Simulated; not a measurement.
# PbClF: strain energy, fitted

PbClF, P4/nmm, a = 4.112 Å, c = 7.249 Å. The structure is a COD entry; whether it is the stable form wasn't checked. The program: PBE+D3(BJ), PAW, 420 eV, Γ-centred 6×6×4 mesh on 6 atoms, Gaussian smearing 0.02 eV; no spin polarisation. Series: biaxial strain in the a-b plane, c and atoms relaxed; x is the strain in per cent. y is the free energy over the unstrained cell, V0 = 20.427 Å³/atom.

```tsv
x (%)	y (meV/atom)
-6.0	?
-4.0	16.61
-2.0	3.99
0.0	0.00
2.0	3.32
4.0	12.36
6.0	25.58
```

**Question.** Fit y = c2 x² + c3 x³ to the other rows, turn c2 into a modulus, and predict the missing energy.

**Answer.** Least squares on the rows shown. y = 0.90707 x² − 0.032841 x³. In eV per unit strain² c2 is 9.071; M is the biaxial modulus (E = M V0 ε²): 9.071 × 160.2 / (20.427) = 71 GPa. The unstrained cell keeps some stress along the strain, worth a slope of -0.09 meV/atom per %, which the form leaves out. At x = -6.0 the fit asked for gives 39.75 meV/atom. The run gave 38.83 meV/atom, so the fit is 0.92 meV/atom too high, 2.4 % of the span of the series, against an rms of 0.05 meV/atom on the fitted rows. The row lies outside the fitted range. With a term in x⁴ added, a fit to the same known rows predicts 39.92 meV/atom, no real gain.

In 1 of the 7 runs an atom lies near a switch of its D3 coefficient C6 between reference coordination numbers, so the dispersion energy changes steeply there and can bend the curve. Spin–orbit coupling is left out, which can shift energies with elements as heavy as these.

Cost: 7 runs of about 5.6 core-minutes in all, on Arm Neoverse V2 (shared hosts).